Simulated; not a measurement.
Geometry optimisation: input, command and trajectory.

```yaml
crystal:
  lattice:
    - [2.1200058435, 1.2239859443, 9.3291274223]
    - [-2.1200058435, 1.2239859443, 9.3291274223]
    - [0.0, -2.4479718891, 9.3291274223]
  atoms:
    - { symbol: In, position: [0.5989377307, 0.5989377307, 0.5989377307] }
    - { symbol: In, position: [0.4010622693, 0.4010622693, 0.4010622693] }
    - { symbol: Te, position: [0.2117682058, 0.2117682058, 0.2117682058] }
    - { symbol: Te, position: [0.7882317942, 0.7882317942, 0.7882317942] }
    - { symbol: Te, position: [0.0, 0.0, 0.0] }
basis:
  ecutwfc: 420
kpoints:
  mp_grid: { grid: [9, 9, 9] }
hamiltonian:
  xc: pbe
scf:
  occupations: { method: gaussian, width: 0.1 }
output:
  forces: true
  stress: true
  eigenvalues: true
relax:
  adjacent_minimum: "off"
  f_tol: 0.01
  max_steps: 30
  cell: { stress_tol: 0.1, fix: [volume] }
```

```bash
dft run input.yaml --threads 1 --pin off --max-ram 2560MiB --backend cpu --events-out ev --progress --plain --runs-dir out
```

Level of theory: DFT PBE, scalar-relativistic, plane waves, PAW.

The volume is held at 0.91 times that of the relaxed cell.

Of 5 frames 4 are shown, positions in Å and forces in eV/Å; the SCF threshold varies from step to step. Steps run on the plane waves of an earlier cell, with a Pulay correction in the pressure. The basis is chosen afresh for the last frame, the zero of the energies, and at times for earlier ones too; energy and pressure step there, also at an unchanged geometry.

```xyz
5
Lattice="2.1200 1.2240 9.3291 -2.1200 1.2240 9.3291 0.0000 -2.4480 9.3291" Properties=species:S:1:pos:R:3:forces:R:3 pbc="T T T" step=1 free_energy_over_end_meV_per_atom=0.99 pressure_GPa=4.18
In    0.0000    0.0000   16.7627    0.0000    0.0000    0.0719
In    0.0000    0.0000   11.2247    0.0000    0.0000   -0.0719
Te    0.0000    0.0000    5.9268    0.0000    0.0000   -0.1581
Te    0.0000    0.0000   22.0605    0.0000    0.0000    0.1581
Te    0.0000    0.0000    0.0000    0.0000    0.0000    0.0000
5
Lattice="2.1206 1.2243 9.3238 -2.1206 1.2243 9.3238 0.0000 -2.4487 9.3238" Properties=species:S:1:pos:R:3:forces:R:3 pbc="T T T" step=2 free_energy_over_end_meV_per_atom=0.70 pressure_GPa=3.70
In    0.0000    0.0000   16.7414    0.0000    0.0000    0.0112
In    0.0000    0.0000   11.2299    0.0000    0.0000   -0.0112
Te    0.0000    0.0000    5.8700    0.0000    0.0000    0.1159
Te    0.0000    0.0000   22.1013    0.0000    0.0000   -0.1159
Te    0.0000    0.0000    0.0000    0.0000    0.0000    0.0000
5
Lattice="2.1241 1.2264 9.2929 -2.1241 1.2264 9.2929 0.0000 -2.4527 9.2929" Properties=species:S:1:pos:R:3:forces:R:3 pbc="T T T" step=3 free_energy_over_end_meV_per_atom=0.03 pressure_GPa=3.86
In    0.0000    0.0000   16.6992    0.0000    0.0000   -0.0292
In    0.0000    0.0000   11.1794    0.0000    0.0000    0.0292
Te    0.0000    0.0000    5.8742    0.0000    0.0000    0.0057
Te    0.0000    0.0000   22.0045    0.0000    0.0000   -0.0057
Te    0.0000    0.0000    0.0000    0.0000    0.0000    0.0000
5
Lattice="2.1248 1.2268 9.2869 -2.1248 1.2268 9.2869 0.0000 -2.4535 9.2869" Properties=species:S:1:pos:R:3:forces:R:3 pbc="T T T" step=5 free_energy_over_end_meV_per_atom=0.00 pressure_GPa=3.87
In    0.0000    0.0000   16.6835    0.0000    0.0000    0.0032
In    0.0000    0.0000   11.1772    0.0000    0.0000   -0.0032
Te    0.0000    0.0000    5.8695    0.0000    0.0000   -0.0039
Te    0.0000    0.0000   21.9912    0.0000    0.0000    0.0039
Te    0.0000    0.0000    0.0000    0.0000    0.0000    0.0000
```

The run took 63 s on 1 thread of AMD EPYC 9R45 96-Core Processor (Zen 5) (shared host), peak memory 0.74 GiB.